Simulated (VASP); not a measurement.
# P2W (Cmc2_1) in VASP: further runs, part 2 of 2

VASP 6.6.1.

### 4 Band structure, r2SCAN

File INCAR:

```
ALGO = Normal
EDIFF = 1E-6
ENCUT = 520
ISIF = 2
ISMEAR = 1
KPAR = 4
LASPH = T
LCHARG = F
LMAXMIX = 4
LMIXTAU = T
LREAL = F
LWAVE = F
METAGGA = R2SCAN
NBANDS = 33
NELM = 80
PREC = Accurate
SIGMA = 0.1
```

File KPOINTS:

```
k-points
0
Gamma
  12 12 8
```

File POSCAR:

```
P2W                                     
1.0
    1.5761567444     -5.5677125937      0.0000000000
    1.5761567444      5.5677125937      0.0000000000
    0.0000000000      0.0000000000      4.9560510856
  P               W             
     4     2
Direct
     0.5701372618226079    0.4298627381773922    0.1171639430585423
     0.4298627381773922    0.5701372618226079    0.6171639430585423
     0.7029190471508829    0.2970809528491171    0.7995064758495034
     0.2970809528491171    0.7029190471508829    0.2995064758495035
     0.9069092116710595    0.0930907883289404    0.0003295810919559
     0.0930907883289404    0.9069092116710595    0.5003295810919559
```

KPOINTS_OPT is that of step 3.

Potentials or basis: VASP PAW PBE potentials, release 64 (P, W_sv).

Run with:

```
$ cat potpaw_PBE.64/P/POTCAR potpaw_PBE.64/W_sv/POTCAR > POTCAR
$ mpirun -np 4 vasp_std > vasp.out
```

OUTCAR:

```text
EDIFF = 1E-6
   ENCUT = 520
   ISIF = 2
   ISMEAR = 1
   LASPH = T
   LREAL = F
   METAGGA = R2SCAN
   NELM = 80
   PREC = Accurate

 ion  position               nearest neighbor table
   1  0.570  0.430  0.117-   3 2.16   5 2.47   5 2.47   6 2.48   6 2.48   2 2.93   2 2.93
   2  0.430  0.570  0.617-   4 2.16   6 2.47   6 2.47   5 2.48   5 2.48   1 2.93   1 2.93
   3  0.703  0.297  0.800-   1 2.16   5 2.48   6 2.49   6 2.49
   4  0.297  0.703  0.300-   2 2.16   6 2.48   5 2.49   5 2.49
   5  0.907  0.093  0.000-   1 2.47   1 2.47   3 2.48   2 2.48   2 2.48   4 2.49   4 2.49   6 3.23
                             6 3.23
   6  0.093  0.907  0.500-   2 2.47   2 2.47   4 2.48   1 2.48   1 2.48   3 2.49   3 2.49   5 3.23
                             5 3.23

  LATTYP: Found a base centered orthorhombic cell.
 ALAT       =     3.1523134888
 B/A-ratio  =     3.5324612311
 C/A-ratio  =     1.5721948668

  Lattice vectors:

 A1 = (   1.5761567444,  -5.5677125937,   0.0000000000)
 A2 = (   1.5761567444,   5.5677125937,   0.0000000000)
 A3 = (   0.0000000000,   0.0000000000,   4.9560510856)

[... 189 lines left out ...]
 cond. band min:      10.6672830205   @ k =   0.4167   0.1667   0.0000
 fundamental gap:      0.0147037369
 Fermi energy:        10.6556052573

 k-point     1 :       0.0000    0.0000    0.0000
  band No.  band energies     occupation
      1     -65.3461      2.00000
      2     -65.3381      2.00000
      3     -29.0321      2.00000
      4     -29.0238      2.00000
      5     -29.0116      2.00000
      6     -28.9699      2.00000
[... 853 lines left out ...]
     32      15.3593      0.00000
     33      16.5721      0.00000

 [... further k-points ...]

------------------------ aborting loop because EDIFF is reached ----------------------------------------

  FORCE on cell =-STRESS in cart. coord.  units (eV):
  Direction    XX          YY          ZZ          XY          YZ          ZX
  --------------------------------------------------------------------------------------
  -------------------------------------------------------------------------------------
  Total        2.5299199      1.3660426      1.5355694      0.0000000      0.0000000      0.0000000
  in kB       46.5988681     25.1612868     28.2838190      0.0000000      0.0000000      0.0000000
  external PRESSURE =      33.3479913 kB  Pullay stress =       0.0000000 kB

 VOLUME and BASIS-vectors are now :
 -----------------------------------------------------------------------------
  energy-cutoff  :      520.00
  volume of cell :       86.98
      direct lattice vectors                 reciprocal lattice vectors
     1.576156744 -5.567712594  0.000000000     0.317227333 -0.089803486  0.000000000
     1.576156744  5.567712594  0.000000000     0.317227333  0.089803486  0.000000000
     0.000000000  0.000000000  4.956051086     0.000000000  0.000000000  0.201773546

 POSITION                                       TOTAL-FORCE (eV/Angst)
 -----------------------------------------------------------------------------------
      1.57616     -0.78101      0.58067         0.000000     -0.070456     -0.130516
      1.57616      0.78101      3.05870         0.000000      0.070456     -0.130516
      1.57616     -2.25959      3.96239         0.000000      0.352908      0.163980
      1.57616      2.25959      1.48437         0.000000     -0.352908      0.163980
      1.57616     -4.53111      0.00163         0.000000      0.044488     -0.033464
      1.57616      4.53111      2.47966         0.000000     -0.044488     -0.033464
 -----------------------------------------------------------------------------------
    total drift:                                0.000000      0.000000     -0.000578

  FREE ENERGIE OF THE ION-ELECTRON SYSTEM (eV)
  ---------------------------------------------------
  free  energy   TOTEN  =      -140.9997014526 eV

  energy  without entropy=     -140.9992397199  energy(sigma->0) =     -140.99954754
```

OSZICAR:

```text
N       E                     dE             d eps       ncg     rms          rms(c)
DAV:   1     0.359697683575E+03    0.35970E+03   -0.26205E+04 14614   0.153E+03
DAV:   2    -0.126648267195E+03   -0.48635E+03   -0.46510E+03 15709   0.433E+02
DAV:   3    -0.152776580329E+03   -0.26128E+02   -0.25165E+02 18038   0.932E+01
[... 25 lines left out ...]
       N       E                     dE             ncg
DAV:   1     0.198535859321E+06   -0.65040E+05     2910
DAV:   2     0.177218552874E+06   -0.21317E+05     3118
DAV:   3     0.176114172566E+06   -0.11044E+04     3713
DAV:   4     0.176091719444E+06   -0.22453E+02     3450
DAV:   5     0.176091257897E+06   -0.46155E+00     3587
DAV:   6     0.176091243369E+06   -0.14528E-01     3506
DAV:   7     0.176091242909E+06   -0.45985E-03     3652
DAV:   8     0.176091242895E+06   -0.14890E-04     2908
DAV:   9     0.176091242894E+06   -0.69104E-06     2436
```

stdout:

```text
POSCAR found type information on POSCAR P W
 POSCAR found :  2 types and       6 ions
 scaLAPACK will be used
 -----------------------------------------------------------------------------
|                                                                             |
|                                                                             |
|     You enforced a specific xc type in the INCAR file but a different       |
|     I HOPE YOU KNOW WHAT YOU ARE DOING!                                     |
|                                                                             |
 -----------------------------------------------------------------------------

 LDA part: xc-table for (None), standard interpolation
 POSCAR, INCAR and KPOINTS ok, starting setup
 FFT: planning ... GRIDC
 FFT: planning ... GRID_SOFT
 FFT: planning ... GRID
 WAVECAR not read
 entering main loop
 Start KPOINTS_OPT (optional k-point list driver)
k-point batch [1-215\258]
k-point batch [216-258\258]
```

Run time: 18 min. Hardware: 4 MPI ranks of Intel Xeon Platinum 8488C (Sapphire Rapids), shared host; peak memory 0.92 GiB.

Results:

```yaml
Free_energy: -140.9997 eV
Pressure: 3.3 GPa
Largest_force: 0.389 eV/Å
Band_gap_along_the_path: none (metal or under the smearing width)
```

Forces on the atoms (eV/Å):
```
P    0.000 -0.070 -0.131
P    0.000  0.070 -0.131
P    0.000  0.353  0.164
P    0.000 -0.353  0.164
W    0.000  0.044 -0.033
W    0.000 -0.044 -0.033
```

Stress tensor (GPa, compression positive):
```
4.66 0.00 0.00
0.00 2.52 0.00
0.00 0.00 2.83
```

Levels at the corners of the path, in eV from the Fermi level:
| point | band 22 | band 23 | band 24 | band 25 | band 26 | band 27 |
| --- | --- | --- | --- | --- | --- | --- |
| Γ | -1.62 | -1.29 | -1.00 | 0.39 | 1.35 | 1.47 |
| X | -2.63 | -2.03 | 0.07 | 1.56 | 2.23 | 2.93 |
| X | -2.63 | -2.03 | 0.07 | 1.56 | 2.23 | 2.93 |
| S | -3.05 | -1.75 | 0.19 | 1.25 | 2.54 | 3.03 |
| S | -3.05 | -1.75 | 0.19 | 1.25 | 2.54 | 3.03 |
| R | -3.59 | -1.13 | -1.13 | 1.47 | 1.47 | 2.93 |
| R | -3.59 | -1.13 | -1.13 | 1.47 | 1.47 | 2.93 |
| A | -3.45 | -1.32 | -1.32 | 2.02 | 2.02 | 2.91 |
| A | -3.45 | -1.32 | -1.32 | 2.02 | 2.02 | 2.91 |
| Z | -1.24 | -0.25 | -0.25 | 1.06 | 1.06 | 2.01 |
| Z | -1.24 | -0.25 | -0.25 | 1.06 | 1.06 | 2.01 |
| Γ | -1.62 | -1.29 | -1.00 | 0.39 | 1.35 | 1.47 |
| Γ | -1.62 | -1.29 | -1.00 | 0.39 | 1.35 | 1.47 |
| Y | -1.61 | -1.30 | -0.87 | -0.17 | 0.62 | 1.17 |
| Y | -1.61 | -1.30 | -0.87 | -0.17 | 0.62 | 1.17 |
| X1 | -2.63 | -2.03 | 0.07 | 1.56 | 2.23 | 2.93 |
| X1 | -2.63 | -2.03 | 0.07 | 1.56 | 2.23 | 2.93 |
| A1 | -3.45 | -1.32 | -1.32 | 2.02 | 2.02 | 2.91 |
| A1 | -3.45 | -1.32 | -1.32 | 2.02 | 2.02 | 2.91 |
| T | -1.90 | -1.26 | -1.26 | 1.11 | 1.11 | 2.88 |
| T | -1.90 | -1.26 | -1.26 | 1.11 | 1.11 | 2.88 |
| Y | -1.61 | -1.30 | -0.87 | -0.17 | 0.62 | 1.17 |
| Z | -1.24 | -0.25 | -0.25 | 1.06 | 1.06 | 2.01 |
| T | -1.90 | -1.26 | -1.26 | 1.11 | 1.11 | 2.88 |

Caveat: the PAW data sets were made with another functional, which shifts forces and pressure a little; spin-orbit coupling is left out, which moves the levels of the heavy elements.

### 5 Band structure, PBEsol

File INCAR:

```
ALGO     = Normal         # electronic algorithm
EDIFF    = 1E-6           # SCF threshold, eV
ENCUT    = 520            # plane-wave cutoff, eV
GGA      = PS             # functional
ISIF     = 2              # what is computed and relaxed
ISMEAR   = 1              # smearing method
KPAR     = 4            
LASPH    = T              # aspherical terms in the spheres
LCHARG   = F              # write CHGCAR
LMAXMIX  = 4              # l up to which the mixer works
LREAL    = F              # projectors in reciprocal space
LWAVE    = F              # write WAVECAR
NBANDS   = 33             # bands
NELM     = 80             # most SCF steps
PREC     = Accurate       # precision mode
SIGMA    = 0.1            # smearing width, eV
```

KPOINTS is that of step 4.

POSCAR is that of step 4.

KPOINTS_OPT is that of step 4.

Run with:

```
$ cat potpaw_PBE.64/P/POTCAR potpaw_PBE.64/W_sv/POTCAR > POTCAR
$ mpirun -np 4 vasp_std > vasp.out
```

It took 4.4 min on 4 MPI ranks of Intel Xeon 6975P-C (Granite Rapids), shared host; peak memory 0.9 GiB.

Results (log left out):

```yaml
Free_energy: -53.5273 eV
Pressure: 0.0 GPa
Band_gap_along_the_path: none (metal or under the smearing width)
```

Forces on the atoms (eV/Å):
```
P    0.000 -0.001  0.002
P    0.000  0.001  0.002
P    0.000 -0.001 -0.002
P    0.000  0.001 -0.002
W    0.000 -0.002  0.000
W    0.000  0.002  0.000
```

Levels at the corners of the path, in eV from the Fermi level:
```
point  band 20  band 21  band 22  band 23  band 24  band 25  band 26  band 27  band 28  band 29
    Γ    -2.55    -2.17    -1.57    -1.26    -0.91     0.28     1.33     1.33     1.99     2.85
    X    -3.36    -3.22    -2.41    -1.98     0.08     1.40     2.02     2.69     2.75     3.08
    X    -3.36    -3.22    -2.41    -1.98     0.08     1.40     2.02     2.69     2.75     3.08
    S    -3.72    -3.02    -2.80    -1.68     0.19     1.06     2.32     2.78     2.85     3.21
    S    -3.72    -3.02    -2.80    -1.68     0.19     1.06     2.32     2.78     2.85     3.21
    R    -3.69    -3.38    -3.38    -1.07    -1.07     1.28     1.28     2.68     2.68     3.47
    R    -3.69    -3.38    -3.38    -1.07    -1.07     1.28     1.28     2.68     2.68     3.47
    A    -3.81    -3.24    -3.24    -1.27    -1.27     1.83     1.83     2.65     2.65     3.22
    A    -3.81    -3.24    -3.24    -1.27    -1.27     1.83     1.83     2.65     2.65     3.22
    Z    -2.92    -1.17    -1.17    -0.20    -0.20     0.96     0.96     1.96     1.96     3.78
    Z    -2.92    -1.17    -1.17    -0.20    -0.20     0.96     0.96     1.96     1.96     3.78
    Γ    -2.55    -2.17    -1.57    -1.26    -0.91     0.28     1.33     1.33     1.99     2.85
    Γ    -2.55    -2.17    -1.57    -1.26    -0.91     0.28     1.33     1.33     1.99     2.85
    Y    -2.52    -1.72    -1.46    -1.20    -0.75    -0.14     0.50     1.03     2.25     2.77
    Y    -2.52    -1.72    -1.46    -1.20    -0.75    -0.14     0.50     1.03     2.25     2.77
   X1    -3.36    -3.22    -2.41    -1.98     0.08     1.40     2.02     2.69     2.75     3.08
   X1    -3.36    -3.22    -2.41    -1.98     0.08     1.40     2.02     2.69     2.75     3.08
   A1    -3.81    -3.24    -3.24    -1.27    -1.27     1.83     1.83     2.65     2.65     3.22
   A1    -3.81    -3.24    -3.24    -1.27    -1.27     1.83     1.83     2.65     2.65     3.22
    T    -3.07    -1.80    -1.80    -1.17    -1.17     1.00     1.00     2.78     2.78     3.05
    T    -3.07    -1.80    -1.80    -1.17    -1.17     1.00     1.00     2.78     2.78     3.05
    Y    -2.52    -1.72    -1.46    -1.20    -0.75    -0.14     0.50     1.03     2.25     2.77
    Z    -2.92    -1.17    -1.17    -0.20    -0.20     0.96     0.96     1.96     1.96     3.78
    T    -3.07    -1.80    -1.80    -1.17    -1.17     1.00     1.00     2.78     2.78     3.05
```

Caveat: the PAW data sets were made with another functional, which shifts forces and pressure a little; spin-orbit coupling is left out, which moves the levels of the heavy elements.

### 6 Band structure, PBEsol, spin-orbit coupling, no magnetisation

INCAR: that of step 5 with these lines changed.

```diff
@@ -4,2 +4,3 @@
 GGA      = PS             # functional
+GGA_COMPAT= F            
 ISIF     = 2              # what is computed and relaxed
@@ -10,5 +11,8 @@
 LMAXMIX  = 4              # l up to which the mixer works
+LORBIT   = 11             # projections on sites
 LREAL    = F              # projectors in reciprocal space
+LSORBIT  = T              # spin-orbit coupling
 LWAVE    = F              # write WAVECAR
-NBANDS   = 33             # bands
+MAGMOM   = 0 0 0 0 0 0 0 0 0 0 0 0 0 0 0 0 0 0 # initial moments
+NBANDS   = 64             # bands
 NELM     = 80             # most SCF steps
```

KPOINTS is that of step 5.

POSCAR is that of step 5.

KPOINTS_OPT is that of step 5.

Potentials or basis: VASP PAW PBE potentials, release 64 (P, W_sv).

Run with:

```
$ cat potpaw_PBE.64/P/POTCAR potpaw_PBE.64/W_sv/POTCAR > POTCAR
$ mpirun -np 4 vasp_ncl > vasp.out
```

Run time: 40 min. Hardware: 4 MPI ranks of Intel Xeon 6975P-C (Granite Rapids), shared host; peak memory 4 GiB.

Results (log left out):

- Free energy: -55.0805 eV
- Pressure: 0.2 GPa
- Largest force: 0.008 eV/Å
- Valence electrons inside the program's atomic spheres: P 2.49, 2.48; W 12.21

Forces on the atoms (eV/Å):
```
P    0.000 -0.008  0.000
P    0.000  0.008  0.000
P    0.000 -0.007  0.004
P    0.000  0.007  0.004
W    0.000  0.008 -0.004
W    0.000 -0.008 -0.004
```

Stress tensor (GPa, compression positive):
```
0.15 0.00 0.00
0.00 0.35 0.00
0.00 0.00 0.22
```

Caveat: the PAW data sets were made with another functional, which shifts forces and pressure a little.

### 7 Density of states, PBEsol

POSCAR is that of step 6.

File INCAR.step1:

```
PREC = Accurate
ENCUT = 520
EDIFF = 1E-6
ISMEAR = 1
SIGMA = 0.1
LREAL = F
LASPH = T
NELM = 80
ALGO = Normal
ISIF = 2
LWAVE = F
LCHARG = T
LMAXMIX = 4
GGA = PS
NBANDS = 33
KPAR = 4
```

File KPOINTS.step1:

```
Automatic mesh
0
Gamma
  12 12 8
```

File INCAR.step2:

```
PREC = Accurate
ENCUT = 520
EDIFF = 1E-6
ISMEAR = -5
SIGMA = 0.1
LREAL = F
LASPH = T
NELM = 80
ALGO = Normal
ISIF = 2
LWAVE = F
LCHARG = F
LMAXMIX = 4
GGA = PS
LORBIT = 11
NBANDS = 33
KPAR = 4
NEDOS = 1001
ICHARG = 11
```

File KPOINTS.step2:

```
Automatic mesh
0
Gamma
  18 18 12
```

Run with:

```
$ cat potpaw_PBE.64/P/POTCAR potpaw_PBE.64/W_sv/POTCAR > POTCAR
$ cp INCAR.step1 INCAR
$ cp KPOINTS.step1 KPOINTS
$ mpirun -np 4 vasp_std > vasp.out
$ cp INCAR.step2 INCAR
$ cp KPOINTS.step2 KPOINTS
$ mpirun -np 4 vasp_std > vasp.out
```

It took 7.2 min on 4 MPI ranks of Intel Xeon 6975P-C (Granite Rapids), shared host; peak memory 1.4 GiB.

Results (log left out):

```
Valence electrons inside the program's atomic spheres : P 2.49, 2.48; W 12.19
```

Levels at points of the mesh, in eV from the Fermi level:
| k point | band 20 | band 21 | band 22 | band 23 | band 24 | band 25 | band 26 | band 27 | band 28 | band 29 |
| --- | --- | --- | --- | --- | --- | --- | --- | --- | --- | --- |
| (0.00, 0.00, 0.00) | -2.56 | -2.17 | -1.57 | -1.27 | -0.92 | 0.27 | 1.33 | 1.33 | 1.98 | 2.85 |
| (0.50, 0.00, 0.00) | -3.72 | -3.03 | -2.80 | -1.68 | 0.18 | 1.06 | 2.31 | 2.77 | 2.84 | 3.21 |
| (0.50, 0.50, 0.00) | -2.53 | -1.73 | -1.46 | -1.20 | -0.76 | -0.15 | 0.50 | 1.02 | 2.24 | 2.77 |
| (0.00, 0.00, 0.50) | -2.93 | -1.17 | -1.17 | -0.21 | -0.21 | 0.96 | 0.96 | 1.96 | 1.96 | 3.77 |
| (0.50, 0.00, 0.50) | -3.70 | -3.38 | -3.38 | -1.08 | -1.08 | 1.27 | 1.27 | 2.68 | 2.68 | 3.47 |
| (0.50, 0.50, 0.50) | -3.07 | -1.81 | -1.81 | -1.18 | -1.18 | 0.99 | 0.99 | 2.78 | 2.78 | 3.04 |

States per cell in windows of 0.5 eV (zero at the Fermi level; states under -8 eV left out):
```csv
from (eV),total,W5_d,W6_d,P3_p,P4_p,P1_p,P2_p
-8.0,0.33,0.01,0.01,0.02,0.02,0.02,0.02
-7.5,1.37,0.07,0.07,0.08,0.08,0.11,0.11
-7.0,1.30,0.08,0.08,0.08,0.08,0.09,0.09
-6.5,1.18,0.09,0.09,0.07,0.07,0.09,0.09
-6.0,1.79,0.16,0.16,0.08,0.08,0.14,0.14
-5.5,0.88,0.09,0.09,0.04,0.04,0.07,0.07
-5.0,1.68,0.18,0.18,0.11,0.11,0.11,0.11
-4.5,1.99,0.25,0.25,0.13,0.13,0.13,0.13
-4.0,2.70,0.39,0.39,0.18,0.18,0.16,0.16
-3.5,2.52,0.37,0.37,0.18,0.18,0.15,0.15
-3.0,2.45,0.38,0.38,0.16,0.16,0.15,0.15
-2.5,1.27,0.21,0.21,0.09,0.09,0.05,0.05
-2.0,1.31,0.25,0.25,0.08,0.08,0.04,0.04
-1.5,1.82,0.42,0.42,0.08,0.08,0.04,0.04
-1.0,1.27,0.33,0.33,0.04,0.04,0.03,0.03
-0.5,0.54,0.16,0.16,0.01,0.01,0.01,0.01
0.0,0.48,0.12,0.12,0.02,0.02,0.01,0.01
0.5,0.89,0.19,0.19,0.03,0.03,0.04,0.04
1.0,1.47,0.29,0.29,0.05,0.05,0.07,0.07
1.5,1.82,0.39,0.39,0.06,0.06,0.07,0.07
2.0,2.12,0.50,0.50,0.08,0.08,0.06,0.06
2.5,2.03,0.50,0.50,0.07,0.07,0.05,0.05
3.0,2.31,0.52,0.52,0.07,0.07,0.07,0.07
3.5,1.76,0.31,0.31,0.07,0.07,0.08,0.08
4.0,2.13,0.32,0.32,0.10,0.10,0.12,0.12
4.5,1.40,0.19,0.19,0.08,0.08,0.07,0.07
5.0,1.74,0.22,0.22,0.10,0.10,0.09,0.09
5.5,0.09,0.01,0.01,0.01,0.01,0.00,0.00
6.0,0.00,0.00,0.00,0.00,0.00,0.00,0.00
6.5,0.00,0.00,0.00,0.00,0.00,0.00,0.00
7.0,0.00,0.00,0.00,0.00,0.00,0.00,0.00
7.5,0.00,0.00,0.00,0.00,0.00,0.00,0.00
```

Caveat: the PAW data sets were made with another functional, which shifts forces and pressure a little; tetrahedron occupations give inexact forces and stress in metals. The run has no spin-orbit coupling, so splittings on W are missing.

### 8 Summary

```tsv
task	level	potentials or basis	spin	k mesh for the DOS	occupations for the DOS	pressure (GPa)	largest force (eV/Å)
density of states	PBEsol	VASP PAW PBE potentials, release 64 (P, W_sv)	off	18 × 18 × 12	tetrahedron	-	-
band structure	LDA	VASP PAW LDA potentials, release 64 (P, W_sv)	off	-	-	-3.0	0.11
band structure	r2SCAN	VASP PAW PBE potentials, release 64 (P, W_sv)	off	-	-	3.3	0.39
band structure	PBEsol	VASP PAW PBE potentials, release 64 (P, W_sv)	off	-	-	0.0	-
band structure	PBEsol	VASP PAW PBE potentials, release 64 (P, W_sv)	SOC, no magnetisation	-	-	0.2	0.01
```

Alike in all rows: cell as given; k mesh 12 × 12 × 8; cutoff (eV) 520; smearing methfessel-paxton 0.1 eV.

Caveats: the PAW data sets were made with another functional, which shifts forces and pressure a little (some runs); spin-orbit coupling is left out, which moves the levels of the heavy elements (some runs); tetrahedron occupations give inexact forces and stress in metals (some runs).

Absolute energies hang on the potentials; compare differences alone.
